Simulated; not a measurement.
Low-index surfaces of MgTl, space group Pm-3m (No. 221). Relaxed bulk:

```
Mg Tl
1.0
     3.69361    0.00000    0.00000
     0.00000    3.69361    0.00000
     0.00000    0.00000    3.69361
Mg Tl
1 1
Direct
  0.00000 0.00000 0.00000
  0.50000 0.50000 0.50000
```

Miller indices refer to the conventional cell, a = 3.694 Å, b = 3.694 Å, c = 3.694 Å, α = 90.00°, β = 90.00°, γ = 90.00°.

Theory: DFT PBE, scalar-relativistic, plane waves, PAW. Cutoff 420 eV, Γ-centred meshes, Gaussian smearing of 0.10 eV, no spin polarisation.

All atoms of each slab relax at the bulk's in-plane cell, with a dipole correction; γ is the mean of a slab's two faces. Bonds are neighbours within 10 % of the shortest distances in the bulk.

Task: How do these faces compare: (100), ending in Mg and Tl; (110), ending in MgTl?

Result: 
```tsv
face	planes	thickness (Å)	area (Å²)	cut bonds per Å²	γ as cut (J/m²)	γ relaxed (J/m²)	work function, top (eV)
(100), ending in Mg and Tl	6	9.2	13.64	0.293	0.55	0.54	3.57
(110), ending in MgTl	4	7.8	19.29	0.207	0.39	0.38	3.79
```

Faces whose slabs rebuild by over 0.8 Å, distort in their middle or lose their symmetry through the k mesh, and polar cuts of insulators, are left out. Of the terminations computed for a plane the cheapest is shown.

The slabs are thin, so differences under about 0.05 J/m² or 0.1 eV aren't settled, and faces are 1×1 cells, without the reconstructions that some real ones have. Spin-orbit coupling is left out, which matters for the bands of heavy elements.

The order follows the density of bonds that each cut crosses: the fewer, the cheaper the face.

Wall time of the runs, where recorded: PBE cell relaxation (2 runs, 2 atoms), 5.5 to 7.9 s each; PBE single point (4 runs, 2 to 8 atoms), 0.92 to 21 s each; PBE relaxation (2 runs, 6 to 8 atoms), 41 to 77 s each. They ran on 2 threads of AMD EPYC 7R43 (Zen 3) or Arm Neoverse V1. Launch command: `dft run input.yaml --threads 2 --pin off --max-ram 5632MiB --backend cpu --events-out ev --progress --plain --runs-dir out`. Each time covers all that its run computed. The hosts were shared, and the program was a development build.
